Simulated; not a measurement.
# All-electron card of CuI

```
Cu I
1.0
     4.31000    0.00000    0.00000
    -2.15500    3.73257    0.00000
     0.00000    0.00000    7.09000
Cu I
2 2
Direct
  0.33333 0.66667 0.00000
  0.66667 0.33333 0.50000
  0.33333 0.66667 0.38500
  0.66667 0.33333 0.88500
```

Atoms are numbered in the order listed.

The cell is COD entry 9008867, as deposited and not checked against the literature; nothing was relaxed.

Spin–orbit coupling is left out, though it moves levels of the heavy atoms by tenths of an eV or more.

Methods: DFT, PBE, all-electron LAPW, scalar-relativistic; DFT, PBE, PAW with the program's default frozen-core files, scalar-relativistic.

For LAPW: a Γ-centred 11×11×6 k mesh, Fermi–Dirac smearing of 0.03 eV, basis error target 1 meV/atom, no spin polarisation. PAW takes a cutoff of 420 eV at this cell. The runs share mesh, smearing and spin set-up. Values come from LAPW unless marked.

```
Löwdin charges (with 0.34 e of the cell spilling out of the atomic basis, so their sizes and signs hang on that basis) : Cu1 0.45, I3 -0.28 e
Volume per atom                                                                                                        : 28.51 Å³
```

Q: Give the computed value. Largest force.

A: 0.146 eV/Å on I4.

Q: Give the computed value. Band gap.

A: 1.10 eV, direct at Γ.

Q: Predict this quantity. Pressure at this cell.

A: -4.0 kbar.

Q: Stress xx, yy, zz (compression positive): what does the calculation give?

A: -0.12, -0.12, -0.98 GPa.

Q: Bader charges (from the PAW run): what does the calculation give?

A: Cu1 +0.32, I3 -0.32 e.

Timing: of two timed runs behind this (inputs of 4 atoms), the shorter took 1.7 min of wall time and the longer 6.3 min, on one thread (processor not recorded). Launch command: `dft run input.yaml --threads 1 --pin off --max-ram 3072MiB --backend cpu --events-out ev --progress --plain --runs-dir out`. The program was a development build.
